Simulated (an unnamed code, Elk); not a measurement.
Volume dependence in GaP by APW+lo

```
Ga P
1.0
     0.00000    2.72525    2.72525
     2.72525    0.00000    2.72525
     2.72525    2.72525    0.00000
Ga P
1 1
Direct
  0.00000 0.00000 0.00000
  0.75000 0.75000 0.75000
```

Atom numbers follow the list: Ga1, P2.

Conventional cell: a = 5.451 Å, b = 5.451 Å, c = 5.451 Å, α = 90.00°, β = 90.00°, γ = 90.00°. Ga (atom 1) is surrounded by 4 P at 2.36 Å. P (atom 2) has 4 Ga at 2.36 Å as nearest neighbours.

The cell is COD entry 9008846, as deposited and not checked against the literature; nothing was relaxed.

Method: Elk 11.2.3 with local patches, DFT, PBE, all-electron APW+lo, Dirac cores, scalar-relativistic bands.

Settings: a Γ-centred 10×10×10 k mesh, Fermi–Dirac smearing of 0.0272 eV, R·Kmax = 8 on the mean sphere radius, lmax = 10, no spin polarisation; local orbitals for empty d or f shells were added to the species files; the unnamed code's LAPW agrees with Elk's plain run of this crystal within 0.15 eV in the gap (where the two part, Elk's levels and gaps are left out).

Sphere radii are held at Ga 2.14, P 1.96 bohr in all runs.

| run | gap on the k mesh (eV) | sphere charge Ga1 (e) | sphere charge P2 (e) |
| --- | --- | --- | --- |
| V/V(cell) = 0.94 | 1.49 | 29.233 | 12.716 |
| V/V(cell) = 0.9405 | 1.50 | 29.232 | 12.715 |
| V/V(cell) = 0.96 | 1.53 | 29.211 | 12.700 |
| V/V(cell) = 0.98 | 1.57 | 29.191 | 12.685 |
| V/V(cell) = 0.99 | 1.59 | 29.181 | 12.677 |
| V/V(cell) = 1 | 1.61 | 29.172 | 12.670 |
| V/V(cell) = 1.01 | 1.62 | 29.162 | 12.663 |
| V/V(cell) = 1.02 | 1.61 | 29.154 | 12.657 |
| V/V(cell) = 1.04 | 1.50 | 29.137 | 12.644 |
| V/V(cell) = 1.06 | ? | 29.121 | 12.632 |

Question: Give the missing entry: row "V/V(cell) = 1.06", column "gap on the k mesh (eV)".

Answer: 1.35.

Wall times with 2 atoms in the input: unnamed code, 25 s, on one thread of Arm Neoverse N1 or Arm Neoverse V1 (where recorded). Some hosts were shared, so the times are rough. The unnamed code was a development build.
